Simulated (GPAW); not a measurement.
The system is TiP.

```
Ti P
1.0
     4.23391    0.00000    0.00000
    -2.11696    3.66667    0.00000
     0.00000    0.00000    4.87092
Ti P
2 2
Direct
  0.33333 0.66667 0.25000
  0.66667 0.33333 0.75000
  0.66667 0.33333 0.25000
  0.33333 0.66667 0.75000
```

The cell comes from a database or a generator and needn't be the stable form of this composition.

Base run:

* Program: GPAW 26.7.0
* Functional: PBEsol
* Potentials or basis: PAW data sets generated in the run's folder for this functional
* Cutoff: 600 eV
* Basis: pw
* k mesh: 6 × 6 × 5
* Occupations: fermi-dirac, width 0.05 eV
* Spin: no spin polarisation
* Hubbard terms: Ti d U = 2 eV

Its results: pressure -2.0 GPa.

After a change of settings the same cell gave: pressure 1.6 GPa. Which change was it?
A. hubbard terms from Ti d U = 2 eV to Ti d U = 3 eV
B. hubbard terms from Ti d U = 2 eV to Ti d U = 6 eV
C. hubbard terms from Ti d U = 2 eV to none
D. k mesh from 6 × 6 × 5 to 7 × 7 × 6; hubbard terms from Ti d U = 2 eV to none

B.

Caveats: U without spin polarisation on a metal has little footing; the U is typed as a test and isn't derived for this compound.

Not every run made on this cell is shown here.

Wall time of the runs with 4 atoms in the input: PBEsol single point, 53 s; PBEsol band structure, 2.1 min; PBEsol+U band structure (6 runs), 2.1 to 2.7 min each. They ran on one thread of Arm Neoverse V2. The times give a sense of scale, and aren't a controlled comparison. The hosts were shared with other jobs.
